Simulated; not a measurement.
**LuAu: forces, levels, charges and fields**

The system is LuAu, a database entry, slightly rescaled. Wanted, at the geometry given: gap or metal, charges, bonding, and the stress on the cell.

All numbers below are computed with an electronic-structure code (DFT, PBE, no spin polarisation, plane waves, PAW).

## (1) The structure

It takes space group Pm-3m (No. 221, cubic). The conventional cell has a = 3.470 Å, b = 3.470 Å, c = 3.470 Å, α = 90.00°, β = 90.00°, γ = 90.00°. Au (site symmetry m-3m) has 8 Lu at 3.00 Å as nearest neighbours. Lu (site symmetry m-3m) has 8 Au at 3.00 Å as nearest neighbours.

As a file:

```
Au Lu
1.0
     3.46979    0.00000    0.00000
     0.00000    3.46979    0.00000
     0.00000    0.00000    3.46979
Au Lu
1 1
Direct
  0.00000 0.00000 0.00000
  0.50000 0.50000 0.50000
```

Its first density is an earlier solution for the same cell, read from a checkpoint.

## (2) Self-consistent run

Input file input.yaml:

```yaml
crystal:
  lattice:
    - [3.469793, 0.0, 0.0]
    - [0.0, 3.469793, 0.0]
    - [0.0, 0.0, 3.469793]
  atoms:
    - { symbol: Au, position: [0.0, 0.0, 0.0] }
    - { symbol: Lu, position: [0.5, 0.5, 0.5] }
  symmetry: { tolerance: 0.0003 }
kpoints:
  mp_grid: { grid: [10, 10, 10], shift: [0, 0, 0] }
  band_path:
    path:
      - [0.0, 0.0, 0.0]
      - [0.0, 0.5, 0.0]
      - [0.5, 0.5, 0.0]
      - [0.0, 0.0, 0.0]
      - [0.5, 0.5, 0.5]
      - [0.0, 0.5, 0.0]
      - [0.5, 0.5, 0.5]
      - [0.5, 0.5, 0.0]
    npoints: 8
magnetization:
  spin_polarized: false
scf:
  occupations: { method: cold, width: 0.1549 }
  lower_state_search: "off"
  max_iter: 200
hamiltonian:
  pseudopotentials: { kind: paw }
  xc: pbe
basis:
  ecutwfc: 420
  fft_grid_basis: typed
output:
  forces: true
  stress: true
  eigenvalues: true
  bader: true
  populations: true
  elf: true
  write_potential: true
  volumetric_format: npy
  dos:
    e_range: [-12, 8]
    de: 0.05
    projected: { site_lists: { Au: [Au], Lu: [Lu] } }
checkpoint:
  read: saved_state
```

What it wrote:

```text
Warning: checkpoint.read: basis.xc_grid differs: saved 1, current 2 (points along each axis for each point of the dense box; where the key is left out runs that use forces, runs that use the stress, dielectric runs by a finite field, finite-displacement phonons, runs of phonons.displacement_patterns under a GGA or a meta-GGA, phonons by method: dfpt, dielectric runs by the response, runs on support functions, runs on PAW files under a meta-GGA or a hybrid on one, runs at kind: all_electron or under a hybrid on a GGA, runs under a text's formulas of a gradient, and runs on PAW files that evaluate rPW86 or Becke's exchange or LYP's correlation can take a finer level, which can go by the root key accuracy; a number is taken as typed: the saved number, typed, holds this deck to the state's level, where the deck is accepted there); the SCF iterates at this deck's level from the saved density; a trajectory continued from that state goes on on another energy surface; basis.xc_grid: 1, typed and accepted, keeps it on the saved one
Warning: RAYON_NUM_THREADS=1 ignored (pool sized by the plan → 1); use --threads N
Lu: projections on atomic orbitals take those of the free atom [Kr 4d10] 4f14 5s2 5p6 5d1 6s2, of charge +0.00 (hamiltonian.pseudopotentials.projection_atoms); the dataset's partial waves leave at most 5.1e-5 of an orbital's norm unspanned inside its sphere
Engine: dft, aarch64-unknown-linux-gnu
Pseudopotentials: kind: paw
Pseudopotential: Au, paw, valence charge 19, recommended cutoff 420 eV (normal), Au.paw
Pseudopotential: Lu, paw, valence charge 25, recommended cutoff 420 eV (normal), Lu.paw
Functional definition: PBE
  parameter kappa = 0.804
  parameter beta = 0.06672455060314922
  exchange = pbe_x(kappa = kappa, mu = beta*pi^2/3)
  correlation = pbe_c(beta = beta)
Crystal: 2 atoms, lattice volume = 41.774 Å³
Basis set: ecut = 420 eV, 799 PW (Γ), exchange–correlation on 48×48×48 points (8 copies of the dense FFT grid, shifted against one another)
Bands: 27, of which v1, the nominal top of the filled ones, is band 22 counted from 1 (21 counted from 0)
Symmetry: 48 space group operations
Space group: Pm-3m (ITA 221), of the structure as read, at distance tolerance 1.0e-3 Å
k-points: 56 of 1000
Non-local potential: Au, projectors of the file, l = 0: 3, l = 1: 2, l = 2: 2, l = 3: 1
Non-local potential: Lu, projectors of the file, l = 0: 3, l = 1: 2, l = 2: 2, l = 3: 3
PAW form: soft (Blöchl's): semilocal exchange-correlation on the pseudo side does not see the compensation charge
PAW one-centre angular grid: Au, 590 points (default); XC on 64 Gauss nodes
PAW one-centre angular grid: Lu, 590 points (default); XC on 64 Gauss nodes
Initial density: read from a saved state, or passed on in memory by an earlier SCF of this step, an earlier step, the calling program or the single point that the run made first
Initial wavefunctions: pseudopotential atomic-orbital guess
Functional: x = pbe(κ = 0.804, μ = 0.2195149727645171), c = pbe(β = 0.06672455060314922)
iter 1 solved again at ethr=1.35e-6 eV; its pass at ethr=3.10e-3 eV (dr2=5.94e-4 eV) is discarded
SCF iter   1: F=—  HF=-27883.434623 eV  |F-HF|=—  |Δ(HF+E_count)|=         —  Δρ=1.46e-3  dr2=5.70e-4  ethr=1.35e-6  ⟨swp⟩=3.3  Hψ=11896  notcnv=0
preconditioner: auto → Kerker (q_TF=auto, 2.752 Å⁻¹)  [metal: Δε(μ)=0.084 eV  Ē_g=12.133 eV  σ=0.155 eV  W_gap=0.33  n_scr=18 (ndim 8)  ℏωp=33.5 eV  f_vac=0.000  D(μ)=0.63/eV (n_scr^D=0)]
SCF iter   2: F=—  HF=-27883.434662 eV  |F-HF|=—  |Δ(HF+E_count)|=   3.89e-5  S|Δr|=    0.00e0  Δρ=7.94e-4  dr2=1.62e-4  ethr=1.30e-6  ⟨swp⟩=2.5  Hψ=2775  notcnv=0
SCF iter   3: F=—  HF=-27883.434698 eV  |F-HF|=—  |Δ(HF+E_count)|=   3.60e-5  S|Δr|=    0.00e0  Δρ=5.15e-4  dr2=8.02e-5  ethr=3.69e-7  ⟨swp⟩=2.3  Hψ=2593  notcnv=0
SCF iter   4: F=—  HF=-27883.434688 eV  |F-HF|=—  |Δ(HF+E_count)|=   1.05e-5  S|Δr|=    0.00e0  Δρ=1.46e-4  dr2=6.39e-6  ethr=1.82e-7  ⟨swp⟩=2.1  Hψ=2573  notcnv=0
SCF iter   5: F=—  HF=-27883.434692 eV  |F-HF|=—  |Δ(HF+E_count)|=   4.23e-6  S|Δr|=    0.00e0  Δρ=4.07e-5  dr2=4.84e-7  ethr=1.45e-8  ⟨swp⟩=2.6  Hψ=2666  notcnv=0
SCF iter   6: F=—  HF=-27883.434692 eV  |F-HF|=—  |Δ(HF+E_count)|=   8.01e-8  S|Δr|=    0.00e0  Δρ=1.13e-5  dr2=4.12e-8  ethr=2.27e-10  ⟨swp⟩=13.7  Hψ=16822  notcnv=0
SCF iter   7: F=-27883.434692 eV  HF=-27883.434692 eV  |F-HF|=1.97e-8  |Δ(HF+E_count)|=   2.97e-8  S|Δr|=    0.00e0  Δρ=4.66e-6  dr2=7.22e-9  ethr=9.36e-11  ⟨swp⟩=9.1  Hψ=11017  notcnv=0
SCF 1 converged in 7 iterations: F = -27883.434692 eV  dr2 = 7.22e-9
NSCF: frozen V_eff on 57 k-points
SCF converged after 7 iterations
Stability not checked: this state was not tested for a lower state beside it, because cold or Methfessel-Paxton smearing, or corrected tetrahedra, fill the levels in a way that the test cannot read (fill_not_monotonic; see scf.lower_state_search)
Free energy (F): -27883.434692 eV
Harris-Foulkes:  -27883.434692 eV  (|F-HF|=1.97e-8)
Internal energy: -27883.438319 eV  (E = F + TS)
E sigma→0 (E₀):  -27883.435901 eV
Entropy (-TS):   0.003627 eV (1.814 meV/atom)
Fermi energy:    18.616729 eV
--- Per-component energies (eV) ---
  E_band       = -151.193805
  E_kinetic    = 1024.958669
  E_local      = -8004.120964  (includes V_loc(G=0)·N_el)
  E_nonlocal   = 646.860095
  E_hartree    = 3362.625958
  E_xc         = -448.583463
  E_vxc        = -536.695179  (∫ρ·V_xc dr)
  E_paw        = -17079.392689  (= ΣΔE_a)
  E_vpaw       = -7.451893  (= ΣTr[D̂ρ^β])
  E_aug_tail   = 0.001455  (compensation charges beyond the density's cutoff)
  E_ewald      = -7385.787382
  E_smearing   = 0.003627  (= −TS)
  E_closure    = -0.000000  (closes the sum)
  Σ components = -27883.434692   (vs F -27883.434692, Δ=0.00e0)
--- Forces (eV/Å), atoms counted from 1 ---
  atom   1  Au    -0.00000000     0.00000000     0.00000000
  atom   2  Lu     0.00000000    -0.00000000     0.00000000
  max |Σ_I F_I| component: 1.05e-28 eV/Å
--- Stress (GPa, compression-positive) ---
        6.128241       0.000000       0.000000
        0.000000       6.128241      -0.000000
        0.000000      -0.000000       6.128241
  P = ⅓ Tr σ = 6.1282 GPa (61.282 kbar)
--- Band table (eV; the first three rows and the last of 56) ---
  k-point 0: bands = ["-87.6714", "-39.0719", "-39.0719", "-39.0719", "-37.8751", "-8.4656", "-8.4656", "-8.4656", "10.1086", "12.6300", "12.6300", "13.3802", "13.3802", "13.3802", "13.3886", "13.3886", "13.3886", "13.4149", "14.0490", "14.0490", "14.0490", "19.9320", "19.9320", "24.0197", "24.0197", "24.0197", "24.6325"]
  k-point 1: bands = ["-87.6713", "-39.0733", "-39.0718", "-39.0718", "-37.8738", "-8.4932", "-8.4639", "-8.4639", "10.2879", "12.6527", "12.7195", "13.3685", "13.3685", "13.3845", "13.3873", "13.3873", "13.3918", "13.4012", "14.0455", "14.0455", "14.0909", "19.8310", "19.8922", "22.9770", "22.9770", "23.9046", "23.9550"]
  k-point 2: bands = ["-87.6713", "-39.0771", "-39.0716", "-39.0716", "-37.8702", "-8.5647", "-8.4596", "-8.4596", "10.8042", "12.7080", "12.9633", "13.3256", "13.3256", "13.3415", "13.3762", "13.3960", "13.3960", "13.4655", "14.0386", "14.0386", "14.1913", "19.4367", "19.5633", "21.8943", "21.8943", "23.1062", "23.7873"]
  k-point 55: bands = ["-87.6709", "-39.0810", "-39.0810", "-39.0810", "-37.8469", "-8.6780", "-8.6780", "-8.6780", "13.2910", "13.2910", "13.2910", "13.3200", "13.3766", "13.3766", "13.3766", "13.4187", "13.4187", "13.4187", "14.8668", "14.8668", "16.8768", "16.8768", "16.8768", "19.1927", "25.1793", "25.1793", "25.8451"]
--- Löwdin populations: 2 sites ---
  site symbol       q [e]
     0     Au     18.5584
     1     Lu     25.1909
  spilling = 0.005699 (of n_electrons = 44.000000)
--- Bader charges: 2 sites ---
  site symbol  charge [e]  shift [e]
     0     Au     -1.5736     0.0000
     1     Lu      1.5736     0.0000
  estimated error of the sums over rays = 2.5e-4 e
```

Wall time 14 s (1 thread of an Arm CPU, shared host); peak memory 0.36 GiB.

## (3) How far from equilibrium

All forces vanish by the symmetry of the sites.

Principal stresses (compression positive): 6.13, 6.13, 6.13 GPa; their mean, the pressure, is 6.13 GPa.

## (4) Band structure

From bands.tsv, levels at the corners of the path, in eV from the Fermi level:

```
point  band 21  band 22  band 23  band 24  band 25  band 26
    Γ    -4.57     1.31     1.31     5.40     5.40     5.40
    X    -4.19    -2.93     0.21     1.76     1.76     4.74
    M    -2.68    -0.03    -0.03     1.66     4.56     4.56
    Γ    -4.57     1.31     1.31     5.40     5.40     5.40
    R    -1.74    -1.74    -1.74     0.58     6.56     6.56
    X    -4.19    -2.93     0.21     1.76     1.76     4.74
    R    -1.74    -1.74    -1.74     0.58     6.56     6.56
    M    -2.68    -0.03    -0.03     1.66     4.56     4.56
```

The same bands between the corners:

```
distance (1/Å)  band 23  band 24
          0.00     1.31     5.40
          0.23     1.23     4.07
          0.45     0.78     2.83
          0.68     0.38     2.03
          0.91     0.21     1.76
          1.13     0.53     1.68
          1.36     1.27     1.30
          1.58     0.53     1.79
          1.81    -0.03     1.66
          2.13     0.34     1.86
          2.45     0.89     1.58
          2.77     1.21     2.87
          3.09     1.31     5.40
          3.48     1.15     2.26
          3.88     0.75     1.76
          4.27    -0.77     2.92
          4.66    -1.74     0.58
          4.98    -0.93     2.67
          5.30     0.41     2.40
          5.62     0.84     1.42
          5.94     0.21     1.76
          6.26     0.84     1.42
          6.58     0.41     2.40
          6.90    -0.93     2.67
          7.22    -1.74     0.58
          7.45    -1.53     1.84
          7.67    -0.99     2.99
          7.90    -0.34     1.99
          8.13    -0.03     1.66
```

## (5) Density of states

States per cell by energy window, from dos.tsv and pdos.tsv (tetrahedra; eV from the Fermi level):

```
from    to  total  Au d  Lu d   Lu f
-8.0  -7.0   0.20  0.01  0.01   0.00
-7.0  -6.0   0.90  0.33  0.13   0.02
-6.0  -5.0  17.83  4.17  0.50  12.77
-5.0  -4.0   5.70  4.07  0.26   1.17
-4.0  -3.0   1.10  0.61  0.19   0.02
-3.0  -2.0   0.44  0.14  0.15   0.00
-2.0  -1.0   0.66  0.07  0.36   0.00
-1.0   0.0   1.12  0.11  0.65   0.00
 0.0   1.0   1.65  0.12  1.23   0.00
 1.0   2.0   1.44  0.08  1.17   0.00
 2.0   3.0   1.62  0.06  1.25   0.00
 3.0   4.0   1.14  0.05  0.76   0.00
```

## (6) How the electrons are shared

By element, from the tables in the log (a charge is positive for electrons lost): Löwdin charges also hold the electrons that the projection spills.

```
element  atoms  Bader charge (e)  Bader volume (Å³)  Löwdin charge (e)
     Au      1             -1.57               26.9              +0.44
     Lu      1             +1.57               14.9              -0.19
```

Löwdin charges rest on a small set of atomic orbitals that misses 0.6 % of the electrons, so they need not add up to the cell's charge and can differ from Bader's even in sign.

## (7) Maps of the fields

Maps in the plane spanned by b and c at height 0.500 along a (axes of the input's cell), one cell: b runs left to right (11 points from zero), c bottom to top (11 points), 90° apart. These are the smooth PAW fields, not the true ones near the nuclei.

Valence density. Ten steps from '0' (0.10 e/Å³) to '9' (35.00 e/Å³), finer at the low end (step k begins (100^(k/10) - 1)/99 of the way up):
```
00000000000
00000000000
00012332100
00025775200
00037997300
00037997300
00025775200
00012332100
00000000000
00000000000
00000000000
```

ELF. Values, 11 rows by 11 columns:
```
0.27 0.28 0.28 0.21 0.11 0.06 0.06 0.11 0.21 0.28 0.28
0.30 0.28 0.20 0.10 0.09 0.12 0.12 0.09 0.10 0.20 0.28
0.28 0.21 0.10 0.15 0.45 0.65 0.65 0.45 0.15 0.10 0.21
0.19 0.11 0.09 0.45 0.81 0.87 0.87 0.81 0.45 0.09 0.11
0.12 0.06 0.12 0.65 0.87 0.83 0.83 0.87 0.65 0.12 0.06
0.12 0.06 0.12 0.65 0.87 0.83 0.83 0.87 0.65 0.12 0.06
0.19 0.11 0.09 0.45 0.81 0.87 0.87 0.81 0.45 0.09 0.11
0.28 0.21 0.10 0.15 0.45 0.65 0.65 0.45 0.15 0.10 0.21
0.30 0.28 0.20 0.10 0.09 0.12 0.12 0.09 0.10 0.20 0.28
0.27 0.28 0.28 0.21 0.11 0.06 0.06 0.11 0.21 0.28 0.28
0.25 0.27 0.30 0.28 0.19 0.12 0.12 0.19 0.28 0.30 0.27
```

Atoms within 0.2 Å of the plane, in fractions of b and c: Lu at (0.50, 0.50).

Along short contacts, where the density is least:

```
contact  length (Å)  minimum at (fraction)  density (e/Å³)   ELF
Au1–Lu2       3.005                   0.55           0.214  0.15
Au1–Au1       3.470                   0.53           0.166  0.26
Lu2–Lu2       3.470                   0.50           0.095  0.11
```

```
fraction  Au1–Lu2  Au1–Au1  Lu2–Lu2
     0.2     5.44     3.94     3.78
     0.3     1.33    0.673    0.418
     0.4    0.416    0.232    0.116
     0.5     0.23    0.166   0.0948
     0.6     0.27    0.232    0.116
     0.7     1.04    0.673    0.418
     0.8     6.65     3.94     3.78
```

(Smooth valence density in e/Å³ at fractions of each contact.)

## (8) What came out

```
                                                 quantity                 value
                                            largest force            0.000 eV/Å
                                                 pressure               6.1 GPa
           formation energy (elements from separate runs)         -0.84 eV/atom
                                                character                 metal
density of states, mean within 0.25 eV of the Fermi level  0.95 per eV per cell
                                            Bader charges  Au -1.57, Lu +1.57 e
```

**Reading.** The cell is metallic; within 0.25 eV of the Fermi level the density of states averages 0.95 per eV per cell, mostly Lu d (63 %). Set against separate runs on the elements (Au fcc, Lu hcp), it forms at -0.84 eV per atom, so it holds against falling apart into elements. At 6.1 GPa the cell is compressed and would expand. By Bader's partition Lu gives up most (+1.57 e) and Au takes most (-1.57 e).

Limits of this run: wide smearing.
